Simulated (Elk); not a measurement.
# Au (Fm-3m) in Elk: settings compared

The runs below take Au through band structure, with PBEsol, LDA, PBE.

Everything below comes from runs of Elk 11.2.3 (patched build). Logs are shortened: lines on timing, memory, paths and dates and some standing lists are left out, and cuts for length are marked.

### 1 The structure

The structure is cubic, space group Fm-3m (No. 225). The conventional cell has a = 4.070 Å, b = 4.070 Å, c = 4.070 Å, α = 90.00°, β = 90.00°, γ = 90.00°. Au (site symmetry m-3m) is surrounded by 12 Au at 2.88 Å.

### 2 Band structure, PBEsol

Input file elk.in:

```
tasks
  0
  21

xctype
  22

rgkmax
  8.0

gmaxvr
  14.0

lmaxapw
  9

lmaxo
  8

nrmtscf
  1.5

nempty
  8

epspot
  1e-06

epsengy
  1e-05

maxscl
  120

stype
  3

swidth
  0.001837466

tforce
  .true.

plot1d
  10 80
  0.0 0.0 0.0
  0.5 0.0 0.5
  0.5 0.25 0.75
  0.375 0.375 0.75
  0.0 0.0 0.0
  0.5 0.5 0.5
  0.625 0.25 0.625
  0.5 0.25 0.75
  0.5 0.5 0.5
  0.375 0.375 0.75

sppath
  './'

avec
  0.00000000000 3.84559266361 3.84559266361
  3.84559266361 0.00000000000 3.84559266361
  3.84559266361 3.84559266361 0.00000000000

atoms
  1
  'Au.in'
  1
  0.0000000000 0.0000000000 0.0000000000   0.000 0.000 0.000

ngridk
  11 11 11
```

Input file Au.in:

```
 'Au'                                       : spsymb
 'gold'                                     : spname
  -79.0000                                  : spzn
   359048.0562                              : spmass
  0.225018E-06    2.5500    44.0868    700    : rminsp, rmt, rmaxsp, nrmt
  22                                        : nstsp
   1   0   1   2.00000  T                   : nsp, lsp, ksp, occsp, spcore
   2   0   1   2.00000  T
   2   1   1   2.00000  T
   2   1   2   4.00000  T
   3   0   1   2.00000  T
   3   1   1   2.00000  T
   3   1   2   4.00000  T
   3   2   2   4.00000  T
   3   2   3   6.00000  T
   4   0   1   2.00000  T
   4   1   1   2.00000  T
   4   1   2   4.00000  T
   4   2   2   4.00000  T
   4   2   3   6.00000  T
   4   3   3   6.00000  F
   4   3   4   8.00000  F
   5   0   1   2.00000  T
   5   1   1   2.00000  F
   5   1   2   4.00000  F
   5   2   2   4.00000  F
   5   2   3   6.00000  F
   6   0   1   1.00000  F
   1                                        : apword
    0.1500   0  F                           : apwe0, apwdm, apwve
   0                                        : nlx
   7                                        : nlorb
   0   2                                    : lorbl, lorbord
    0.1500   0  F                           : lorbe0, lorbdm, lorbve
    0.1500   1  F
   1   2                                    : lorbl, lorbord
    0.1500   0  F                           : lorbe0, lorbdm, lorbve
    0.1500   1  F
   2   2                                    : lorbl, lorbord
    0.1500   0  F                           : lorbe0, lorbdm, lorbve
    0.1500   1  F
   3   2                                    : lorbl, lorbord
    0.1500   0  F                           : lorbe0, lorbdm, lorbve
    0.1500   1  F
   3   2                                    : lorbl, lorbord
    0.1500   0  F                           : lorbe0, lorbdm, lorbve
   -2.9275   0  T
   1   2                                    : lorbl, lorbord
    0.1500   0  F                           : lorbe0, lorbdm, lorbve
   -2.0422   0  T
   2   2                                    : lorbl, lorbord
    0.1500   0  F                           : lorbe0, lorbdm, lorbve
   -0.2406   0  T
```

Potentials or basis: APW+lo.

Started as:

```console
$ OMP_NUM_THREADS=2 elk
```

INFO.OUT:

```text
┌─────────────────────────┐
│ Elk code version 11.2.3 │
└─────────────────────────┘

All units are atomic (Hartree, Bohr, etc.)

┌─────────────────────────────────────────────────┐
│ Ground-state run starting from atomic densities │
└─────────────────────────────────────────────────┘

Lattice vectors :
   0.000000000       3.845592664       3.845592664
   3.845592664       0.000000000       3.845592664
   3.845592664       3.845592664       0.000000000

Reciprocal lattice vectors :
 -0.8169332866      0.8169332866      0.8169332866
  0.8169332866     -0.8169332866      0.8169332866
  0.8169332866      0.8169332866     -0.8169332866

Unit cell volume      :    113.7417321
Brillouin zone volume :    2.180819730

Muffin-tin inner radius fraction :   0.1000000000E-01

Nuclei treated as point charges

Species : 1 (Au)
 parameters loaded from : Au.in
 name : gold
 nuclear charge    :   -79.00000000
 electronic charge :    79.00000000
 atomic mass :    359048.0562
 muffin-tin radius :    2.550000000
 number of radial points in muffin-tin :   1049
 inner part over the whole radius :   0.9981997354E-02
 number on inner part of muffin-tin    :    759
 approximate nuclear radius :   0.1033733540E-03
 number of mesh points to nuclear radius :    412
 atomic positions (lattice), magnetic fields (Cartesian) :
  1 :   0.00000000  0.00000000  0.00000000    0.00000000  0.00000000  0.00000000

Total number of atoms per unit cell :    1
Total muffin-tin volume :    69.45590118
 ratio of muffin-tin to unit cell volume :   0.6106457139

Spin treatment :
 spin-unpolarised

Number of Bravais lattice symmetries :   48
Number of crystal symmetries         :   48
Crystal has inversion symmetry
Real symmetric eigensolver will be used

k-point grid :     11    11    11
k-point offset :    0.000000000       0.000000000       0.000000000
k-point set is reduced with full crystal symmetry group
Total number of k-points :       56

Muffin-tin radius times maximum |G+k| :    8.000000000
 using average radius
Maximum |G+k| for APW functions       :    3.137254902
Maximum (1/2)|G+k|²                   :    4.921184160
Maximum |G| for potential and density :    14.00000000
Constant for pseudocharge density :    9
 order of it for each species :   16
 order of it for pair densities of each species (exact exchange by exxq0 0: 18) :   13
Radial integration step length :    1

G-vector grid sizes :     25    25    25
Number of G-vectors :     5209

Maximum angular momentum used for
 APW functions            :    9
 outer part of muffin-tin :    8
 inner part of muffin-tin :    2

Total nuclear charge    :   -79.00000000
Total core charge       :    48.00000000
Total valence charge    :    31.00000000
Total excess charge     :    0.000000000
Total electronic charge :    79.00000000

Effective Wigner radius, rₛ :   0.7004890954

Number of empty states         :      8
Total number of valence states :     24
Total number of core states    :     48

Third-order local-orbitals added for an l without core states : T
Total number of local-orbitals :     38

Exchange-correlation functional :     22     0     0
 PBEsol, Phys. Rev. Lett. 100, 136406 (2008)
 gradient requirement :    1
 generalised gradient approximation (GGA)

Smearing type :    3
[... 16 lines left out ...]

Energies :
 Fermi                       :     0.17721159202903
 sum of occupied eigenvalues :     -11718.703744245
 electron kinetic            :      21872.594251785
 core electron kinetic       :      20994.439150618
 Coulomb                     :     -40555.661888328
 Coulomb potential           :     -33120.723518479
 nuclear-nuclear             :     -1860.1894887081
 electron-nuclear            :     -44315.422921739
 Madelung                    :     -23995.300129089
 xc potential                :     -470.57447755054
 exchange                    :     -354.42832763210
 correlation                 :     -5.4480464147365
 electron entropic           :    -0.11335308010720E-03
 total energy                :     -19042.944123944

Density of states at Fermi energy :    11.15622270
 (states/Hartree/unit cell)

Estimated indirect band gap :   0.5719672392E-02
 from k-point 32 to k-point 27
Estimated direct band gap   :   0.4699870153E-01
 at k-point 27

Charges :
 core                        :    48.00000000
 valence                     :    31.00000000
 interstitial                :    1.538014476
 muffin-tins (core leakage)
  species : 1 (Au)
   atom 1                    :    77.46198552     (  0.4123390399E-03)
 total in muffin-tins        :    77.46198552
 total calculated charge     :    79.00004435
 total charge                :    79.00000000
 error                       :   0.4435443635E-04

┌─────────────────┐
│ Loop number : 2 │
└─────────────────┘

Energies :
 Fermi                       :     0.17843793376640
 sum of occupied eigenvalues :     -11718.731758379
 electron kinetic            :      21872.496113530
 core electron kinetic       :      20994.333283163
 Coulomb                     :     -40555.850827192
 Coulomb potential           :     -33120.578481287
 nuclear-nuclear             :     -1860.1894887081
 electron-nuclear            :     -44315.952894296
 Madelung                    :     -23995.561586548
 xc potential                :     -470.64939062094
 exchange                    :     -354.43735283095
 correlation                 :     -5.4481020166929
 electron entropic           :    -0.11334211811467E-03
 total energy                :     -19043.240281852

Density of states at Fermi energy :    11.15426135
 (states/Hartree/unit cell)

Estimated indirect band gap :   0.5639763847E-02
 from k-point 32 to k-point 27
Estimated direct band gap   :   0.4730248219E-01
 at k-point 27

Charges :
 core                        :    48.00000000
 valence                     :    31.00000000
 interstitial                :    1.534783327
 muffin-tins (core leakage)
  species : 1 (Au)
   atom 1                    :    77.46521667     (  0.4115224342E-03)
 total in muffin-tins        :    77.46521667
 total calculated charge     :    79.00004480
 total charge                :    79.00000000
 error                       :   0.4480438136E-04

RMS change in Kohn-Sham potential (target) :   0.1768625919     (  0.1000000000E-05)
Absolute change in total energy (target)   :   0.2961579087     (  0.1000000000E-04)

[... 13 loops left out; their totals and residuals stand in TOTENERGY.OUT and RMSDVS.OUT ...]

┌──────────────────┐
│ Loop number : 16 │
└──────────────────┘

Energies :
 Fermi                       :     0.35522774777596
 sum of occupied eigenvalues :     -11709.133874536
 electron kinetic            :      21879.629714528
 core electron kinetic       :      20995.397442062
 Coulomb                     :     -40562.061471463
 Coulomb potential           :     -33114.233177043
 nuclear-nuclear             :     -1860.1894887081
 electron-nuclear            :     -44335.074086921
 Madelung                    :     -24004.944882941
 xc potential                :     -474.53041202074
 exchange                    :     -354.77398773853
 correlation                 :     -5.4501184326665
 electron entropic           :    -0.55878519606800E-04
 total energy                :     -19042.655918984

Density of states at Fermi energy :    4.393354265
 (states/Hartree/unit cell)

Estimated indirect band gap :   0.8463530253E-02
 from k-point 27 to k-point 12
Estimated direct band gap   :   0.7197480902E-01
 at k-point 35

Charges :
 core                        :    48.00000000
 valence                     :    31.00000000
 interstitial                :    1.392147267
 muffin-tins (core leakage)
  species : 1 (Au)
   atom 1                    :    77.60785273     (  0.3780074310E-03)
 total in muffin-tins        :    77.60785273
 total calculated charge     :    79.00005673
 total charge                :    79.00000000
 error                       :   0.5672836370E-04

RMS change in Kohn-Sham potential (target) :   0.1518623885E-07 (  0.1000000000E-05)
Absolute change in total energy (target)   :   0.4819270544E-05 (  0.1000000000E-04)

Convergence targets achieved

┌──────────────────┐
│ Loop number : 17 │
└──────────────────┘

Energies :
 Fermi                       :     0.35522773981168
 sum of occupied eigenvalues :     -11709.133875390
 electron kinetic            :      21879.629714001
 core electron kinetic       :      20995.397441674
 Coulomb                     :     -40562.061471507
 Coulomb potential           :     -33114.233177181
 nuclear-nuclear             :     -1860.1894887081
 electron-nuclear            :     -44335.074086953
 Madelung                    :     -24004.944882917
 xc potential                :     -474.53041221042
 exchange                    :     -354.77398773743
 correlation                 :     -5.4501184321866
 electron entropic           :    -0.55878509960366E-04
 total energy                :     -19042.655919554

Density of states at Fermi energy :    4.393353292
 (states/Hartree/unit cell)

Estimated indirect band gap :   0.8463531519E-02
 from k-point 27 to k-point 12
Estimated direct band gap   :   0.7197481156E-01
 at k-point 35

Charges :
 core                        :    48.00000000
 valence                     :    31.00000000
 interstitial                :    1.392147253
 muffin-tins (core leakage)
  species : 1 (Au)
   atom 1                    :    77.60785275     (  0.3780074264E-03)
 total in muffin-tins        :    77.60785275
 total calculated charge     :    79.00005673
 total charge                :    79.00000000
 error                       :   0.5672837074E-04

┌──────────────────────────────┐
│ Self-consistent loop stopped │
└──────────────────────────────┘

Warning : core states of species 1 leak from the muffin-tin :   0.3780074264E-03

Wrote STATE.OUT

Warning : forces can be off the total's slope at a low rgkmax or by a GGA

Forces :
 species :    1 (Au)
  atom :    1
   Hellmann-Feynman          :    -0.00000000   -0.00000000   -0.00000000
   IBS                       :     0.00000000    0.00000000    0.00000000
   total force               :     0.00000000    0.00000000    0.00000000
   total magnitude           :     0.00000000
```

Run time: 12 s. Hardware: 2 threads of Arm Neoverse V2, shared host; peak memory 0.09 GiB.

Results:

```
Free energy                          : -518177.0654 eV
Band gap along the path              : none (metal or under the smearing width)
Density of states at the Fermi level : 0.16 states/eV per cell
```

Levels at the corners of the path, in eV from the Fermi level:
```tsv
point	band 12	band 13	band 14	band 15	band 16	band 17	band 18	band 19
Γ	-4.74	-4.74	-4.74	-3.17	-3.17	14.39	18.47	18.47
X	-6.86	-1.98	-1.61	-1.61	0.91	5.85	9.98	9.98
W	-5.23	-5.23	-3.34	-1.60	4.74	6.30	6.30	9.47
K	-5.93	-3.88	-2.88	-2.07	3.84	4.67	7.48	12.64
Γ	-4.74	-4.74	-4.74	-3.17	-3.17	14.39	18.47	18.47
L	-4.77	-4.77	-1.92	-1.92	-1.10	3.13	13.85	17.18
U	-5.93	-3.88	-2.88	-2.07	3.84	4.67	7.48	12.64
W	-5.23	-5.23	-3.34	-1.60	4.74	6.30	6.30	9.47
L	-4.77	-4.77	-1.92	-1.92	-1.10	3.13	13.85	17.18
K	-5.93	-3.88	-2.88	-2.07	3.84	4.67	7.48	12.64
```

Caveat: spin-orbit coupling is left out, which moves the levels of the heavy elements; some core charge leaks from the spheres.

### 3 Band structure, LDA

Changes to elk.in since step 2:

```diff
@@ -5,3 +5,3 @@
 xctype
-  22
+  3
```

Au.in is that of step 2.

Potentials or basis: APW+lo.

Started as:

```console
$ OMP_NUM_THREADS=2 elk
```

Wall time 12 s (2 threads of Arm Neoverse V2, shared host); peak memory 0.09 GiB.

The run converged. Its results:

```
Free energy                          : -518033.9807 eV
Band gap along the path              : none (metal or under the smearing width)
Density of states at the Fermi level : 0.13 states/eV per cell
```

Levels at the corners of the path, in eV from the Fermi level:
| point | band 13 | band 14 | band 15 | band 16 | band 17 | band 18 |
| --- | --- | --- | --- | --- | --- | --- |
| Γ | -4.76 | -4.76 | -3.17 | -3.17 | 14.45 | 18.48 |
| X | -1.98 | -1.61 | -1.61 | 0.91 | 5.77 | 9.95 |
| W | -5.23 | -3.35 | -1.60 | 4.66 | 6.30 | 6.30 |
| K | -3.88 | -2.88 | -2.07 | 3.77 | 4.67 | 7.49 |
| Γ | -4.76 | -4.76 | -3.17 | -3.17 | 14.45 | 18.48 |
| L | -4.78 | -1.93 | -1.93 | -1.07 | 3.07 | 13.92 |
| U | -3.88 | -2.88 | -2.07 | 3.77 | 4.67 | 7.49 |
| W | -5.23 | -3.35 | -1.60 | 4.66 | 6.30 | 6.30 |
| L | -4.78 | -1.93 | -1.93 | -1.07 | 3.07 | 13.92 |
| K | -3.88 | -2.88 | -2.07 | 3.77 | 4.67 | 7.49 |

Caveat: spin-orbit coupling is left out, which moves the levels of the heavy elements; some core charge leaks from the spheres.

[end of part 1 of 2]
